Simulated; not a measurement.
**TiSe2 under changes of volume**

One of the cells (21.671 Å³/atom); the others are scaled copies at fixed shape and fractional positions:

```
CELL_PARAMETERS angstrom
3.53600 0.00000 0.00000
-1.76800 3.06227 0.00000
0.00000 0.00000 6.00400
ATOMIC_POSITIONS crystal
Se 0.66667 0.33333 0.74480
Se 0.33333 0.66667 0.25520
Ti 0.00000 0.00000 0.00000
```

| Item | Value |
| --- | --- |
| Program | unnamed code |
| Functional | BLYP |
| Potentials or basis | built-in PAW |
| Cutoff | 420 eV (not typed: the program's choice for these potentials) |
| k mesh | 9 × 9 × 5 |
| Occupations | fermi-dirac, width 0.05 eV |
| Spin | no spin polarisation |

```csv
volume (Å³/atom),energy over the lowest point (meV/atom),pressure (GPa),largest force (eV/Å)
20.371,99.96,12.5,0.848
20.804,?,?,?
21.237,45.41,7.9,0.385
21.671,26.88,5.9,0.177
22.104,13.44,4.1,0.017
22.538,4.63,2.5,0.197
22.971,0.00,1.0,0.365
```

Problem. What does the run at 20.804 Å³/atom give?

Solution. Energy over the lowest point 69.58 meV/atom; pressure 10.1 GPa; largest force 0.608 eV/Å.

Worked out: A Birch-Murnaghan fit of order 3 (a polynomial in V^(-2/3)) to the other rows has its minimum at 23.29 Å³/atom, just outside them, with B0 = V·E''(V) = 70 GPa and B' = 4.3 at fixed shape and positions, which overstates the stiffness. It gives 69.57 meV/atom at 20.804 Å³/atom, against the run's 69.58, and -dE/dV = 10.1 GPa, against 10.1.

Energies are extrapolated to zero smearing.

Caveats: this functional lacks dispersion, which binds the layers, so the pressure and a relaxed spacing across them are unreliable; the PAW data sets come from PBE, with cores solved anew for the run's functional, which leaves a small shift of forces and pressure.

Time and hardware: 7 timed runs behind this (BLYP single point; inputs of 3 atoms) took 1.8 to 2.8 s of wall time each (median 2.1 s), on 2 threads of Arm Neoverse V2. Launch command: `dft run input.yaml --threads 2 --pin off --max-ram 5120MiB --backend cpu --events-out ev --progress --plain --runs-dir out`. The hosts were shared with other jobs. The program was a development build.
